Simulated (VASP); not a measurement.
Here is a VASP 6.6.1 calculation.

File INCAR:

```
ALGO = Fast ; DIPOL = 0.5 0.5 0.497
EDIFF = 1E-7 ; ENCUT = 520
GGA = PS ; IDIPOL = 3
ISIF = 2 ; ISMEAR = 0
LASPH = True ; LCHARG = False
LDIPOL = True ; LREAL = False
LWAVE = False ; NBANDS = 42
NELM = 100 ; PREC = Accurate
SIGMA = 0.1
```

The input KPOINTS:

```
k-points
0
Gamma
  8 8 1
```

The input POSCAR:

```
Zr5HC
1.0
    3.5210548566      0.0000000000      0.0000000000
    0.0000000000      3.5210548566      0.0000000000
    0.0000000000      0.0000000000     27.1421097133
Zr C H
5 1 1
Direct
    0.5000000000      0.5000000000      0.3131665184
    0.0000000000      0.0000000000      0.3780298413
    0.5000000000      0.5000000000      0.4420198830
    0.0000000000      0.0000000000      0.5038565683
    0.5000000000      0.5000000000      0.5738413389
    0.0000000000      0.5000000000      0.6141954063
    0.0000000000      0.5000000000      0.6551561703
```

Potentials or basis: VASP PAW PBE potentials, release 64 (Zr_sv, C, H).

Command:

```bash
$ cat potpaw_PBE.64/Zr_sv/POTCAR potpaw_PBE.64/C/POTCAR potpaw_PBE.64/H/POTCAR > POTCAR
$ mpirun -np 1 vasp_std > vasp.out
```

**Question.** Estimate the largest force.

**Answer.** 0.418 eV/Å.

**Question.** Estimate the band gap on the k mesh.

**Answer.** None (metal or under the smearing width).

Forces in eV/Å, atoms in the order of the input:
```
Zr   0.000  0.000  0.415
Zr   0.000  0.000 -0.418
Zr   0.000  0.000 -0.007
Zr   0.000  0.000  0.018
Zr   0.000  0.000 -0.019
C    0.000  0.000 -0.016
H    0.000  0.000  0.027
```

Caveat: the PAW data sets were made with another functional, which shifts forces and pressure a little.

Run time: the PBEsol single point behind this (7 atoms in its input) needed 13 min (wall time) on one MPI rank of AMD EPYC 9R45 (Zen 5). The host was shared with other jobs.
